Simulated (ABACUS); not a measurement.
**HgS under changes of volume**

One of the cells (21.736 Å³/atom); the others are scaled copies at fixed shape and fractional positions:

```
Hg S
1.0
     0.00000    2.79076    2.79076
     2.79076    0.00000    2.79076
     2.79076    2.79076    0.00000
Hg S
1 1
Direct
  0.00000 0.00000 0.00000
  0.50000 0.50000 0.50000
```

Measurements of this composition are mostly on another form, of space group No. 152.

- Program: ABACUS 3.10.1
- Functional: PBE
- Potentials or basis: PseudoDojo NC FR 0.4 PBE stringent
- Cutoff: 1361 eV
- Density cutoff: 5442 eV
- Basis: DZP LCAO (the cutoffs set its grid)
- k mesh: 5 × 5 × 5
- Occupations: fermi-dirac, width 0.05 eV
- Spin: spin-orbit coupling, no magnetisation

```tsv
volume (Å³/atom)	energy over the lowest point (meV/atom)	pressure (GPa)
20.431	4.99	2.5
20.866	0.37	0.9
21.301	0.00	-0.6
21.736	?	?
22.170	10.23	-3.1
22.605	19.92	-4.1
23.040	32.18	-4.9
```

Task: What does the run at 21.736 Å³/atom give?

Result: Energy over the lowest point 3.48 meV/atom; pressure -1.9 GPa.

Worked out: A Birch-Murnaghan fit of order 3 (a polynomial in V^(-2/3)) to the other rows has its minimum at 21.12 Å³/atom with B0 = V·E''(V) = 71 GPa and B' = 5.2. It gives 3.47 meV/atom at 21.736 Å³/atom, against the run's 3.48, and -dE/dV = -1.9 GPa, against -1.9.

Energies are extrapolated to zero smearing.

Caveats: all runs use coarse meshes; the atomic orbitals were generated for these runs and aren't a published set; the basis of atomic orbitals isn't converged, which shifts pressures, moduli and gaps.

Run times: 7 timed runs behind this (PBE equation of state with spin-orbit coupling; inputs of 2 atoms) needed 7.9 to 9.6 s of wall time each (median 8.4 s), on 4 MPI ranks of AMD EPYC 9R45 (Zen 5). Launch command: `OMP_NUM_THREADS=1 mpirun -np 4 abacus > log`. The hosts were shared with other jobs, which can slow a run.
